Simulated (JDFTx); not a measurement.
B2W:

```
W B
1.0
     3.02000    0.00000    0.00000
    -1.51000    2.61540    0.00000
     0.00000    0.00000    3.05000
W B
1 2
Direct
  0.00000 0.00000 0.00000
  0.66667 0.33333 0.50000
  0.33333 0.66667 0.50000
```

```yaml
Program: JDFTx 1.7.0 (patched build)
Task: single point
Functional: PBE
Potentials_or_basis: PseudoDojo-SR-PBE-0.5-standard
Cutoff: 1034 eV
Density_cutoff: 8272 eV
k_mesh: 10 × 10 × 9
Occupations: fermi-dirac, width 0.05 eV
Spin: no spin polarisation
```

On this cell: pressure 37.6 GPa; largest force under 0.003 eV/Å; band gap on the k mesh none (metal or under the smearing width).

The same run follows on a disturbed copy (atoms moved at random, drawn with an rms of 0.05 Å):

```
W B
1.0
     3.02000    0.00000    0.00000
    -1.51000    2.61540    0.00000
     0.00000    0.00000    3.05000
W B
1 2
Cartesian
  -0.0018 0.0072 -0.0178
  1.4904 0.8606 1.5422
  -0.0103 1.7911 1.5094
```

Task: What changes?

Result: The energy (extrapolated to zero smearing) moves by +12.7 meV/atom; pressure 38.2 GPa; largest force 1.053 eV/Å; band gap on the k mesh none (metal or under the smearing width).

Forces on the atoms (eV/Å):
```
W   -0.097  0.037  0.384
B    0.175  0.948 -0.423
B   -0.077 -0.985  0.040
```

Stress tensor (GPa, compression positive):
```
32.89  0.09 -0.17
 0.09 32.54 -0.12
-0.17 -0.12 49.31
```

Caveats: the empty levels aren't tightly converged; the pressure on the cell as given is tens of GPa (some runs).

Of two timed runs behind this (PBE single point; inputs of 3 atoms), the shorter took 65 s of wall time and the longer 6.7 min, on one thread of Arm Neoverse V2. Launch command: `jdftx -c 1 -i B2W.in -o B2W.out`. The hosts were shared, so the times are rough.
